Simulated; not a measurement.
Crystal: TiFe.

```
Fe Ti
1.0
     2.97600    0.00000    0.00000
     0.00000    2.97600    0.00000
     0.00000    0.00000    2.97600
Fe Ti
1 1
Cartesian
  0.0000 0.0000 0.0000
  1.4880 1.4880 1.4880
```

Base run:

- Program: an electronic-structure code
- Functional: PBEsol
- Potentials or basis: built-in PAW
- Cutoff: 420 eV (not typed: the program's choice for these potentials)
- k mesh: 8 × 8 × 8
- Occupations: fermi-dirac, width 0.05 eV
- Spin: collinear spin, ferromagnetic start
- Starting moments: [0.75, 0.25] μB
- Fixed moment: 1 μB

Its results: pressure -5.0 GPa; site moments Fe +1.38; Ti -0.29 μB.

After a change of settings the same cell gave: pressure 68.8 GPa; site moments Fe +4.18; Ti +2.24 μB. Which change was it?
A. fixed moment from 1 μB to 3 μB; moments at the start from [0.75, 0.25] to [2.25, 0.75]
B. fixed moment from 1 μB to 8 μB; moments at the start from [0.75, 0.25] to [6.0, 2.0]
C. fixed moment from 1 μB to 4 μB; moments at the start from [0.75, 0.25] to [3.0, 1.0]
D. fixed moment from 1 μB to 6 μB; moments at the start from [0.75, 0.25] to [4.5, 1.5]

B.

Caveats: the total moment is fixed, so each spin has its own Fermi level; the PAW data sets come from PBE, with cores solved anew for the run's functional, which leaves a small shift of forces and pressure; the thresholds are loose for stress; the starting moments weren't kept (some runs); the pressure on the cell as given is tens of GPa (some runs).

Time and hardware: 7 timed runs behind this (PBEsol single point; inputs of 2 atoms) needed 1.2 to 1.9 s of wall time each (median 1.3 s), on 2 threads of Arm Neoverse V2. Launch command: `dft run input.yaml --threads 2 --pin off --max-ram 5632MiB --backend cpu --events-out ev --progress --plain --runs-dir out`. The hosts were shared, and the program was a development build.
